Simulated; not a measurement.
The geometry is COD entry 9009165, unchecked; take it as a test cell.

CaHCl: DFT, PBE, all-electron LAPW, scalar-relativistic.

Command: `dft run input.yaml --threads 2 --pin off --max-ram 6144MiB --backend cpu --events-out ev --progress --plain --runs-dir out` The run took 24 s on 2 threads of Arm Neoverse V1, on a shared host.

```yaml
crystal:
  lattice:
    - [3.851, 0.0, 0.0]
    - [0.0, 3.851, 0.0]
    - [0.0, 0.0, 6.861]
  atoms:
    - { symbol: Ca, position: [0.0, 0.5, 0.146] }
    - { symbol: Ca, position: [0.5, 0.0, 0.854] }
    - { symbol: H, position: [0.0, 0.0, 0.0] }
    - { symbol: H, position: [0.5, 0.5, 0.0] }
    - { symbol: Cl, position: [0.0, 0.5, 0.695] }
    - { symbol: Cl, position: [0.5, 0.0, 0.305] }
kpoints:
  mp_grid: { grid: [7, 7, 4] }
  band_path:
    path:
      - [0.0, 0.0, 0.0]
      - [0.0, 0.5, 0.0]
      - [0.5, 0.5, 0.0]
      - [0.0, 0.0, 0.0]
      - [0.0, 0.0, 0.5]
      - [0.0, 0.5, 0.5]
      - [0.5, 0.5, 0.5]
      - [0.0, 0.0, 0.5]
      - [0.0, 0.5, 0.0]
    npoints: 14
scf:
  occupations: { method: fermi_dirac, width: 0.02 }
hamiltonian:
  xc: pbe
  pseudopotentials: { kind: all_electron, lapw: { basis_error: 0.001 } }
output:
  forces: true
  stress: true
  eigenvalues: true
  populations: true
  dos: { projected: true, de: 0.2, e_range: [-14, 8] }
```

Output:

```
Ca: projections on atomic orbitals take those of the free atom 1s2 2s2 2p6 3s2 3p6 4s2, of charge +0.00 (hamiltonian.pseudopotentials.projection_atoms)
H: projections on atomic orbitals take those of the free atom 1s1, of charge +0.00 (hamiltonian.pseudopotentials.projection_atoms)
Cl: projections on atomic orbitals take those of the free atom 1s2 2s2 2p6 3s2 3p5, of charge +0.00 (hamiltonian.pseudopotentials.projection_atoms)
LAPW: plane waves up to 7.344 Å⁻¹, error target 1.0e-3 eV per atom; small_component_spin mean_spin; H in spheres of 0.813 Å, 1 of its electrons in bands, Dirac shells []; Cl in spheres of 1.358 Å, 15 of its electrons in bands, Dirac shells []; Ca in spheres of 1.358 Å, 16 of its electrons in bands, Dirac shells []
Engine: dft
Pseudopotentials: kind: all_electron
Pseudopotential: Ca, LAPW, valence charge 16, Koelling and Harmon's equation, gaussian nucleus
Pseudopotential: H, LAPW, valence charge 1, Koelling and Harmon's equation, gaussian nucleus
Pseudopotential: Cl, LAPW, valence charge 15, Koelling and Harmon's equation, gaussian nucleus
Functional definition: PBE
  parameter kappa = 0.804
  parameter beta = 0.06672455060314922
  exchange = pbe_x(kappa = kappa, mu = beta*pi^2/3)
  correlation = pbe_c(beta = beta)
Crystal: 6 atoms, lattice volume = 101.750 Å³
Basis set: ecut = 205.46259362861366 eV, 669 PW (Γ), exchange–correlation at level 2
Bands: 39, of which v1, the nominal top of the filled ones, is band 32 counted from 1 (31 counted from 0)
Symmetry: 16 space group operations
Space group: P4/nmm (ITA 129), of the structure as read, at distance tolerance 4.7e-5 Å
k-points: 30 of 196
Non-local potential: Ca, projectors of the file, none
Non-local potential: H, projectors of the file, none
Non-local potential: Cl, projectors of the file, none
Initial density: superposition of atomic densities (chi_scale 0.1, normalization cell, long waves kept (reshape's long-wave potential 0.70 eV rms))
Initial wavefunctions: plane waves of lowest kinetic energy (no species holds an atomic orbital)
Functional: x = pbe(κ = 0.804, μ = 0.2195149727645171), c = pbe(β = 0.06672455060314922)
iter 1 solved again at ethr=6.38e-3 eV; its pass at ethr=1.00e-1 eV (dr2=4.09e0 eV) is discarded
SCF iter   1: F=—  HF=-62186.939220 eV  |F-HF|=—  |Δ(HF+E_count)|=         —  Δρ=4.09e-2  dr2=4.09e0  ethr=6.38e-3  ⟨swp⟩=2.0  Hψ=7487  notcnv=0
preconditioner: auto → Resta (q_TF=auto, 2.525 Å⁻¹)  ε∞=2.7  [insulator: Δε(μ)=4.397 eV  Ē_g=15.925 eV  σ=0.020 eV  W_gap=1.00  n_scr=36 (ndim 8)  ℏωp=20.8 eV  f_vac=0.022  D(μ)=0.00/eV (n_scr^D=0)  ε∞_Penn≈2.7]
SCF iter   2: F=—  HF=-62185.527943 eV  |F-HF|=—  |Δ(HF+E_count)|=    1.41e0  Δρ=1.99e-2  dr2=7.68e-1  ethr=6.38e-3  ⟨swp⟩=3.0  Hψ=3884  notcnv=0
iter 3 solved again at ethr=6.72e-5 eV; its pass at ethr=1.20e-3 eV (dr2=4.30e-2 eV) is discarded
SCF iter   3: F=—  HF=-62185.286527 eV  |F-HF|=—  |Δ(HF+E_count)|=   2.41e-1  Δρ=4.44e-3  dr2=4.30e-2  ethr=6.72e-5  ⟨swp⟩=2.0  Hψ=6486  notcnv=0
SCF iter   4: F=—  HF=-62185.306297 eV  |F-HF|=—  |Δ(HF+E_count)|=         —  Δρ=2.22e-3  dr2=7.39e-3  ethr=6.71e-5  ⟨swp⟩=3.0  Hψ=4103  notcnv=0
the basis was enlarged: its passes take 142.0 KiB over the memory plan, 2 of 2 planned eigensolver slots
SCF iter   5: F=—  HF=-62185.310606 eV  |F-HF|=—  |Δ(HF+E_count)|=   4.31e-3  Δρ=3.45e-4  dr2=1.26e-4  ethr=1.16e-5  ⟨swp⟩=3.0  Hψ=3828  notcnv=0
SCF iter   6: F=—  HF=-62185.310737 eV  |F-HF|=—  |Δ(HF+E_count)|=   1.31e-4  Δρ=1.90e-4  dr2=6.41e-5  ethr=1.97e-7  ⟨swp⟩=3.0  Hψ=3817  notcnv=0
SCF iter   7: F=—  HF=-62185.310830 eV  |F-HF|=—  |Δ(HF+E_count)|=   9.27e-5  Δρ=3.76e-5  dr2=1.94e-6  ethr=1.00e-7  ⟨swp⟩=3.0  Hψ=3798  notcnv=0
SCF iter   8: F=—  HF=-62185.310830 eV  |F-HF|=—  |Δ(HF+E_count)|=   8.78e-7  Δρ=1.40e-5  dr2=2.75e-7  ethr=3.03e-9  ⟨swp⟩=3.0  Hψ=3810  notcnv=0
SCF iter   9: F=-62185.310831 eV  HF=-62185.310831 eV  |F-HF|=7.16e-9  |Δ(HF+E_count)|=   1.41e-7  Δρ=3.35e-6  dr2=2.24e-8  ethr=4.29e-10  ⟨swp⟩=3.0  Hψ=3740  notcnv=0
SCF 1 converged in 9 iterations: F = -62185.310831 eV  dr2 = 2.24e-8
NSCF: frozen V_eff on 113 k-points
SCF converged after 9 iterations
Free energy (F): -62185.310831 eV
Harris-Foulkes:  -62185.310831 eV  (|F-HF|=7.16e-9)
Internal energy: -62185.310831 eV  (E = F + TS)
E sigma→0 (E₀):  -62185.310831 eV
Fermi energy:    7.514855 eV
--- Per-component energies (eV) ---
  E_band       = -7241.304552
  E_kinetic    = 62609.131379
  E_xc         = -3528.018537
  E_electrostatic = -121266.423673  (all electrons and nuclei)
  E_smearing   = -0.000000  (= −TS)
  E_closure    = 0.000000  (closes the sum)
  E_atoms      = -62162.550764  (free atoms, spherical and without spin; not in F)
  Σ components = -62185.310831   (vs F -62185.310831, Δ=0.00e0)
  Basis errors (estimates in eV, not in F): energy 4.0e-4 per atom: plane waves 3.5e-4 (2.0e-4 summed), levels above the bands 6.1e-98, relativity 2.4e-8, radial functions 4.9e-5, core shells 3.4e-7; eigenvalues (radial functions only) 2.2e-6; not estimated: angular momenta, meshes, grids; target (lapw.basis_error) 1.0e-3; muffin-tin radii H 0.813 Å, Cl 1.358 Å, Ca 1.358 Å
--- Forces (eV/Å), atoms counted from 1 ---
  atom   1  Ca    -0.00000000     0.00000000     1.14337236
  atom   2  Ca     0.00000000     0.00000000    -1.14337236
  atom   3  H     -0.00000000     0.00000000     0.00000000
  atom   4  H      0.00000000     0.00000000    -0.00000000
  atom   5  Cl     0.00000000     0.00000000    -0.42475051
  atom   6  Cl    -0.00000000     0.00000000     0.42475051
  max |Σ_I F_I| component: 1.08e-19 eV/Å
--- Stress (GPa, compression-positive) ---
        3.102649       0.000000       0.000000
        0.000000       3.102649      -0.000000
        0.000000      -0.000000       5.815876
  P = ⅓ Tr σ = 4.0071 GPa (40.071 kbar)
--- Band table (eV; the first three rows and the last of 30) ---
  k-point 0: bands = ["-320.7955", "-320.7955", "-320.7847", "-320.7847", "-320.7847", "-320.7847", "-239.5556", "-239.5556", "-178.4681", "-178.4681", "-178.4681", "-178.4681", "-178.4593", "-178.4593", "-33.5079", "-33.4431", "-14.6791", "-14.5362", "-14.5362", "-14.4935", "-14.3769", "-14.3769", "-8.8574", "-8.5454", "1.0303", "3.2543", "3.3687", "3.3687", "3.6409", "3.6409", "3.9741", "4.4357", "9.8551", "10.3027", "10.3027", "10.4625", "11.0196", "11.1525", "11.3680"]
  k-point 1: bands = ["-320.7955", "-320.7955", "-320.7847", "-320.7847", "-320.7847", "-320.7847", "-239.5556", "-239.5556", "-178.4681", "-178.4681", "-178.4681", "-178.4681", "-178.4593", "-178.4593", "-33.5079", "-33.4432", "-14.6775", "-14.5361", "-14.5361", "-14.4965", "-14.3770", "-14.3770", "-8.8186", "-8.5800", "1.1328", "2.7207", "3.3426", "3.3426", "3.6670", "3.6670", "3.9775", "4.9643", "9.7660", "10.3303", "10.3303", "10.4152", "10.9859", "11.0299", "11.7118"]
  k-point 2: bands = ["-320.7955", "-320.7955", "-320.7847", "-320.7847", "-320.7847", "-320.7847", "-239.5556", "-239.5556", "-178.4681", "-178.4681", "-178.4681", "-178.4681", "-178.4593", "-178.4593", "-33.5079", "-33.4432", "-14.6758", "-14.5360", "-14.5360", "-14.4996", "-14.3772", "-14.3772", "-8.7614", "-8.6330", "1.2848", "2.2949", "3.3202", "3.3202", "3.6893", "3.6893", "3.9810", "5.3448", "9.6849", "10.1633", "10.3587", "10.3587", "11.0404", "11.5118", "11.6160"]
  k-point 29: bands = ["-320.7955", "-320.7955", "-320.7847", "-320.7847", "-320.7847", "-320.7847", "-239.5556", "-239.5556", "-178.4681", "-178.4681", "-178.4681", "-178.4681", "-178.4593", "-178.4593", "-33.4630", "-33.4598", "-14.7116", "-14.7027", "-14.5591", "-14.5390", "-14.4299", "-14.4254", "-8.4749", "-8.4671", "2.1726", "2.2452", "2.3273", "2.5025", "3.0123", "3.0305", "4.3523", "4.3855", "10.7079", "10.7663", "11.7629", "11.8279", "12.2339", "12.3342", "12.4420"]
--- Löwdin populations: 6 sites ---
  site symbol       q [e]
     0     Ca     18.3672
     1     Ca     18.3672
     2      H      1.6912
     3      H      1.6912
     4     Cl     17.6865
     5     Cl     17.6865
  spilling = 0.006713 (of n_electrons = 76.000000)
```

populations.tsv:

```
# site	symbol	l	j	q
# orbitals = lowdin
# n_electrons = 76.000000
# spilling = 0.006713
# projection_atom_Ca: 1s2 2s2 2p6 3s2 3p6 4s2
# projection_atom_H: 1s1
# projection_atom_Cl: 1s2 2s2 2p6 3s2 3p5
0	Ca	0_1S	-	1.999992
0	Ca	0_2S	-	1.999496
0	Ca	0_3S	-	1.984774
0	Ca	0_4S	-	0.388017
0	Ca	1_2P	-	5.999992
0	Ca	1_3P	-	5.994917
1	Ca	0_1S	-	1.999992
1	Ca	0_2S	-	1.999496
1	Ca	0_3S	-	1.984774
1	Ca	0_4S	-	0.388017
1	Ca	1_2P	-	5.999992
1	Ca	1_3P	-	5.994917
2	H	0_1S	-	1.691229
3	H	0_1S	-	1.691229
4	Cl	0_1S	-	1.999975
4	Cl	0_2S	-	1.998309
4	Cl	0_3S	-	1.931400
4	Cl	1_2P	-	5.999886
4	Cl	1_3P	-	5.756909
5	Cl	0_1S	-	1.999975
5	Cl	0_2S	-	1.998309
5	Cl	0_3S	-	1.931400
5	Cl	1_2P	-	5.999886
5	Cl	1_3P	-	5.756909
```
